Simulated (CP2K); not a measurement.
# MgSe (F-43m) in CP2K: further runs

One crystal, MgSe, is run at these levels: LDA, PBEsol, r2SCAN, TB-mBJ; tasks: band structure.

Program: CP2K 2026.2. These are calculated values, not measurements. Logs are shortened: lines on timing, memory, paths and dates and some standing lists are left out, and cuts for length are marked.

## (1) The crystal as given

Symmetry: F-43m, No. 216, cubic system. The conventional cell has a = 5.938 Å, b = 5.938 Å, c = 5.938 Å, α = 90.00°, β = 90.00°, γ = 90.00°. Se (site symmetry -43m) has 4 Mg at 2.57 Å as nearest neighbours. Around Mg (site symmetry -43m) lie 4 Se at 2.57 Å.

The cell comes from a database or a generator and needn't be the stable form of this composition.

## (2) Band structure, LDA

Contents of mgse_bands.inp:

```
&GLOBAL
  PROJECT mgse_bands
  RUN_TYPE ENERGY_FORCE
  PRINT_LEVEL LOW
&END GLOBAL
&FORCE_EVAL
  METHOD QS
  STRESS_TENSOR ANALYTICAL
  &DFT
    BASIS_SET_FILE_NAME BASIS_MOLOPT_UZH
    POTENTIAL_FILE_NAME GTH_POTENTIALS
    &MGRID
      CUTOFF 1400
      REL_CUTOFF 60
      NGRIDS 5
    &END MGRID
    &QS
      METHOD GPW
      EPS_DEFAULT 1.0E-10
    &END QS
    &KPOINTS
      SCHEME MONKHORST-PACK 8 8 8
      GAMMA_CENTERED T
      SYMMETRY T
      SYMMETRY_BACKEND SPGLIB
    &END KPOINTS
    &SCF
      SCF_GUESS ATOMIC
      EPS_SCF 1.0E-6
      MAX_SCF 100
      ADDED_MOS 10
      CHOLESKY OFF
      EPS_EIGVAL 1.0E-7
      &DIAGONALIZATION ON
        ALGORITHM STANDARD
      &END DIAGONALIZATION
      &MIXING ON
        METHOD BROYDEN_MIXING
        ALPHA 0.4
        BETA 1.5
        NBUFFER 8
      &END MIXING
      &SMEAR ON
        METHOD FERMI_DIRAC
        ELECTRONIC_TEMPERATURE [K] 580.226
      &END SMEAR
    &END SCF
    &XC
      &XC_FUNCTIONAL
        &LDA_X
        &END LDA_X
        &LDA_C_PW
        &END LDA_C_PW
      &END XC_FUNCTIONAL
    &END XC
    &PRINT
      &KPOINTS ON
      &END KPOINTS
      &MULLIKEN ON
      &END MULLIKEN
      &MO ON
        ENERGIES T
        OCCUPATION_NUMBERS T
        &EACH
          QS_SCF 0
        &END EACH
        ADD_LAST NUMERIC
      &END MO
      &BAND_STRUCTURE
        FILE_NAME bands.bs
        ADDED_MOS 2
        &KPOINT_SET
          UNITS B_VECTOR
          NPOINTS 6
          SPECIAL_POINT GAMMA 0.00000000 0.00000000 0.00000000
          SPECIAL_POINT X 0.50000000 0.00000000 0.50000000
          SPECIAL_POINT W 0.50000000 0.25000000 0.75000000
          SPECIAL_POINT K 0.37500000 0.37500000 0.75000000
          SPECIAL_POINT GAMMA 0.00000000 0.00000000 0.00000000
          SPECIAL_POINT L 0.50000000 0.50000000 0.50000000
          SPECIAL_POINT U 0.62500000 0.25000000 0.62500000
          SPECIAL_POINT W 0.50000000 0.25000000 0.75000000
          SPECIAL_POINT L 0.50000000 0.50000000 0.50000000
          SPECIAL_POINT K 0.37500000 0.37500000 0.75000000
        &END KPOINT_SET
        &KPOINT_SET
          UNITS B_VECTOR
          NPOINTS 6
          SPECIAL_POINT U 0.62500000 0.25000000 0.62500000
          SPECIAL_POINT X 0.50000000 0.00000000 0.50000000
        &END KPOINT_SET
      &END BAND_STRUCTURE
    &END PRINT
  &END DFT
  &SUBSYS
    &CELL
      A 4.1986978108 0.0000000000 0.0000000000
      B 2.0993489054 3.6361789670 0.0000000000
      C 2.0993489054 1.2120596557 3.4282224069
      PERIODIC XYZ
    &END CELL
    &COORD
      SCALED
      Se  0.7500000000 0.7500000000 0.7500000000
      Mg  0.0000000000 0.0000000000 0.0000000000
    &END COORD
    &KIND Se
      BASIS_SET TZVP-MOLOPT-PBE-GTH-q6
      POTENTIAL GTH-PADE-q6
    &END KIND
    &KIND Mg
      BASIS_SET TZVP-MOLOPT-PBE-GTH-q10
      POTENTIAL GTH-PADE-q10
    &END KIND
    &PRINT
      &ATOMIC_COORDINATES ON
      &END ATOMIC_COORDINATES
      &CELL ON
      &END CELL
      &SYMMETRY ON
      &END SYMMETRY
    &END PRINT
  &END SUBSYS
  &PRINT
    &FORCES ON
    &END FORCES
    &STRESS_TENSOR ON
    &END STRESS_TENSOR
  &END PRINT
&END FORCE_EVAL
```

Potentials or basis: GTH_POTENTIALS Se GTH-PADE-q6, Mg GTH-PADE-q10; TZVP-MOLOPT-PBE-GTH basis.

Started as:

```bash
$ OMP_NUM_THREADS=1 cp2k.psmp -i mgse_bands.inp -o mgse_bands.out
```

mgse_bands.out:

```text

 CP2K| version string:                                       CP2K version 2026.2
 CP2K| Input file name                                            mgse_bands.inp

 GLOBAL| Force Environment number                                              1
 GLOBAL| Basis set file name                                    BASIS_MOLOPT_UZH
 GLOBAL| Potential file name                                      GTH_POTENTIALS
 GLOBAL| MM Potential file name                                     MM_POTENTIAL
 GLOBAL| Coordinate file name                                      __STD_INPUT__
 GLOBAL| Method name                                                        CP2K
 GLOBAL| Project name                                                 mgse_bands
 GLOBAL| Run type                                                   ENERGY_FORCE
 GLOBAL| FFT library                                                       FFTW3
[... 8 lines left out ...]
 GLOBAL| CPU model name                          AMD EPYC 7R43 64-Core Processor

 CELL| Volume [angstrom^3]:                                            52.339414
 CELL| Vector a [angstrom]:       4.199     0.000     0.000   |a| =     4.198698
 CELL| Vector b [angstrom]:       2.099     3.636     0.000   |b| =     4.198698
 CELL| Vector c [angstrom]:       2.099     1.212     3.428   |c| =     4.198698
 CELL| Angle (b,c), alpha [degree]:                                    60.000000
 CELL| Angle (a,c), beta  [degree]:                                    60.000000
 CELL| Angle (a,b), gamma [degree]:                                    60.000000
 CELL| Numerically orthorhombic:                                              NO
 CELL| Periodicity                                                           XYZ

 CELL_REF| Volume [angstrom^3]:                                        52.339414
 CELL_REF| Vector a [angstrom     4.199     0.000     0.000   |a| =     4.198698
 CELL_REF| Vector b [angstrom     2.099     3.636     0.000   |b| =     4.198698
 CELL_REF| Vector c [angstrom     2.099     1.212     3.428   |c| =     4.198698
 CELL_REF| Angle (b,c), alpha [degree]:                                60.000000
 CELL_REF| Angle (a,c), beta  [degree]:                                60.000000
 CELL_REF| Angle (a,b), gamma [degree]:                                60.000000
 CELL_REF| Numerically orthorhombic:                                          NO
 CELL_REF| Periodicity                                                       XYZ
[... 10 lines left out ...]

  Total number of            - Atomic kinds:                                   2
                             - Atoms:                                          2
                             - Shell sets:                                     2
                             - Shells:                                        13
                             - Primitive Cartesian functions:                 11
                             - Cartesian basis functions:                     28
                             - Spherical basis functions:                     27

  Maximum angular momentum of- Orbital basis functions:                        2
                             - Local part of the GTH pseudopotential:          2
                             - Non-local part of the GTH pseudopotential:      4

 MODULE QUICKSTEP: ATOMIC COORDINATES IN ANGSTROM

   Atom Kind Element         X             Y             Z       Z(eff)     Mass
      1    1 Se   34      6.298047      3.636179      2.571167   6.0000  78.9600
      2    2 Mg   12      0.000000      0.000000      0.000000  10.0000  24.3050

 Crystal Symmetry Information
       International Symbol:                                               F-43m
       Point Group Symbol:                                                  -43m
       Schoenflies Symbol:                                                  Td^2
       Number of Symmetry Operations:                                         24

 SCF PARAMETERS         Density guess:                                    ATOMIC
                        --------------------------------------------------------
                        max_scf:                                             100
[... 7 lines left out ...]
                        --------------------------------------------------------
                        level_shift [a.u.]:                             0.000000
                        added MOs                                        10    0
                        --------------------------------------------------------
                        Mixing method:                            BROYDEN_MIXING
                                                charge density mixing in g-space
                        --------------------------------------------------------
                        Smear method:                                FERMI_DIRAC
[... 23 lines left out ...]
 BRILLOUIN|     5           0.04688       -0.37500       -0.37500        0.12500
 BRILLOUIN|     6           0.02344       -0.37500       -0.37500        0.25000
[... 21 lines left out ...]
 BRILLOUIN|    28           0.00781        0.00000        0.00000        0.50000
 BRILLOUIN|    29           0.00586        0.00000        0.50000        0.50000
 *******************************************************************************

 Extrapolation method: initial_guess

 Number of electrons:                                                         16
 Number of occupied orbitals:                                                  8
 Number of molecular orbitals:                                                18

 Number of orbital functions:                                                 27
 Number of independent orbital functions:                                     27

 SCF WAVEFUNCTION OPTIMIZATION

  Step     Update method      Time    Convergence         Total energy    Change
  ------------------------------------------------------------------------------
     1 NoMix/Diag. 0.40E+00    1.5     1.06030207       -72.8357667609 -7.28E+01
     2 Broy./Diag. 0.40E+00    1.8     0.03235255       -72.6113009944  2.24E-01
     3 Broy./Diag. 0.40E+00    1.8     0.09620318       -72.6250647916 -1.38E-02
     4 Broy./Diag. 0.40E+00    1.8     0.00234204       -72.7641270387 -1.39E-01
     5 Broy./Diag. 0.40E+00    1.9     0.00238844       -72.7674824773 -3.36E-03
     6 Broy./Diag. 0.40E+00    2.9     0.00292540       -72.7303842795  3.71E-02
     7 Broy./Diag. 0.40E+00    3.0     0.00045418       -72.7179590928  1.24E-02
     8 Broy./Diag. 0.40E+00    3.2     0.00019745       -72.7220222296 -4.06E-03
     9 Broy./Diag. 0.40E+00    3.1     0.00012921       -72.7237473347 -1.73E-03
    10 Broy./Diag. 0.40E+00    3.2     0.00001102       -72.7239219141 -1.75E-04
    11 Broy./Diag. 0.40E+00    3.2     0.00000489       -72.7239802292 -5.83E-05
    12 Broy./Diag. 0.40E+00    2.8     0.00000122       -72.7239815731 -1.34E-06
    13 Broy./Diag. 0.40E+00    1.9     0.00000175       -72.7239636573  1.79E-05
    14 Broy./Diag. 0.40E+00    2.0     0.00000078       -72.7239597492  3.91E-06

  *** SCF run converged in    14 steps ***

  Electronic density on regular grids:        -15.9999999842        0.0000000158
  Core density on regular grids:               15.9999999988       -0.0000000012
  Total charge density on r-space grids:        0.0000000147
  Total charge density g-space grids:           0.0000000147

  Overlap energy of the core charge distribution:               0.00000000000000
  Self energy of the core charge distribution:               -153.63876785524087
  Core Hamiltonian energy:                                     45.01029407446435
  Hartree energy:                                              46.34768989740316
  Exchange-correlation energy:                                -10.44317586584013
  Electronic entropic energy:                                  -0.00000000000022
  Fermi energy:                                                 0.11547000946230

  Total energy:                                               -72.72395974921371
  Total energy (extrapolated to T->0):                        -72.72395974921359

 MO| EIGENVALUES AND OCCUPATION NUMBERS FOR K POINT 1
 MO|
 MO|  Index      Eigenvalue [a.u.]        Eigenvalue [eV]             Occupation
 MO|      1              -2.645184             -71.979118               2.000000
 MO|      2              -1.446754             -39.368181               2.000000
 MO|      3              -1.446714             -39.367096               2.000000
 MO|      4              -1.446714             -39.367096               2.000000
 MO|      5              -0.343848              -9.356583               2.000000
 MO|      6              -0.041298              -1.123766               2.000000
[... 330 lines left out ...]
 MO|     17               0.827937              22.529321               0.000000
 MO|     18               0.864365              23.520562               0.000000
 MO| Sum:                                                              16.000000
 MO| E(Fermi):            0.115470 a.u.          3.142099 eV
 MO| Band gap:            0.223683 a.u.          6.086717 eV

 [... the levels of further k-points ...]

 !-----------------------------------------------------------------------------!
                     Mulliken Population Analysis

 #  Atom  Element  Kind  Atomic population                           Net charge
       1     Se       1          6.707779                             -0.707779
       2     Mg       2          9.292221                              0.707779
 # Total charge                             16.000000                 -0.000000

 !-----------------------------------------------------------------------------!

 KPOINTS| Band Structure Calculation
 KPOINTS| Number of k-point sets                                               2
 KPOINTS| Number of added MOs/bands                                            2
 KPOINTS| Number of k-points in set    1                                      55
 KPOINTS| In units of b-vector [2pi/Bohr]
 KPOINTS| Special point     1       GAMMA     0.000000     0.000000     0.000000
 KPOINTS| Special point     2           X     0.500000     0.000000     0.500000
 KPOINTS| Special point     3           W     0.500000     0.250000     0.750000
 KPOINTS| Special point     4           K     0.375000     0.375000     0.750000
 KPOINTS| Special point     5       GAMMA     0.000000     0.000000     0.000000
 KPOINTS| Special point     6           L     0.500000     0.500000     0.500000
 KPOINTS| Special point     7           U     0.625000     0.250000     0.625000
 KPOINTS| Special point     8           W     0.500000     0.250000     0.750000
 KPOINTS| Special point     9           L     0.500000     0.500000     0.500000
 KPOINTS| Special point    10           K     0.375000     0.375000     0.750000
 KPOINTS| Number of k-points in set    2                                       7
 KPOINTS| In units of b-vector [2pi/Bohr]
 KPOINTS| Special point     1           U     0.625000     0.250000     0.625000
 KPOINTS| Special point     2           X     0.500000     0.000000     0.500000

 ENERGY| Total FORCE_EVAL ( QS ) energy [hartree]            -72.723957109433798

 FORCES| Atomic forces [hartree/bohr]
 FORCES|   Atom     x               y               z               |f|
 FORCES|      1  1.91292625E-10 -3.11148297E-10  3.00526662E-09   3.02738065E-09
 FORCES|      2 -1.84601321E-10  3.13350052E-10 -3.00166592E-09   3.02361773E-09
 FORCES| Sum     6.69130420E-12  2.20175490E-12  3.60070756E-12
 FORCES| Total atomic force                                       7.91115487E-12

 STRESS| Analytical stress tensor [bar]
 STRESS|                        x                   y                   z
 STRESS|      x       -4.89324398727E+03   1.01372067820E-03   6.03418560823E-03
 STRESS|      y        1.01372067820E-03  -4.89321734235E+03  -3.41489574031E-02
 STRESS|      z        6.03418560823E-03  -3.41489574031E-02  -4.89314682942E+03
 STRESS| 1/3 Trace                                            -4.89320271968E+03
 STRESS| Determinant                                          -1.17160070751E+11

 STRESS| Eigenvectors and eigenvalues of the analytical stress tensor [bar]
 STRESS|                        1                   2                   3
 STRESS| Eigenvalues  -4.89324497370E+03  -4.89323042727E+03  -4.89313275808E+03
 STRESS|      x           0.973102851498      0.225555553590      0.046856511297
 STRESS|      y          -0.192360749748      0.907477018203     -0.373473966148
 STRESS|      z          -0.126760334341      0.354415227775      0.926456509480
```

Run time: 40 s. Hardware: 1 thread of AMD EPYC 7R43 (Zen 3), shared host; peak memory 0.73 GiB.

What came out:

- Free energy: -1978.9195 eV
- Pressure: -0.5 GPa
- Band gap on the k mesh: 2.24 eV, direct
- Band gap along the path: 2.24 eV, direct
- Mulliken charges: Se -0.71; Mg +0.71 e

Levels at the corners of the path, in eV from the valence-band top:
```
point  band 5  band 6  band 7  band 8  band 9  band 10  band 11  band 12
    Γ  -11.80    0.00    0.00    0.00    2.24     7.02     7.02     7.02
    X  -11.00   -3.12   -1.24   -1.24    3.77     5.08    11.27    11.81
    W  -11.01   -2.68   -1.99   -1.56    6.56     7.11     7.90     8.87
    K  -11.02   -2.83   -2.09   -0.98    4.80     6.85    10.01    10.27
    Γ  -11.80    0.00    0.00    0.00    2.24     7.02     7.02     7.02
    L  -11.21   -3.43   -0.41   -0.41    4.00     7.53     7.53     9.04
    U  -11.02   -2.83   -2.09   -0.98    4.80     6.85    10.01    10.27
    W  -11.01   -2.68   -1.99   -1.56    6.56     7.11     7.90     8.87
    L  -11.21   -3.43   -0.41   -0.41    4.00     7.53     7.53     9.04
    K  -11.02   -2.83   -2.09   -0.98    4.80     6.85    10.01    10.27
    U  -11.02   -2.83   -2.09   -0.98    4.80     6.85    10.01    10.27
    X  -11.00   -3.12   -1.24   -1.24    3.77     5.08    11.27    11.81
```

Caveat: Mulliken charges move with the basis; the basis of atomic orbitals isn't converged, which shifts pressures, moduli and gaps. LDA gaps usually lie below the measured ones, often by a third to a half.

(Part 1 of 3 ends here.)
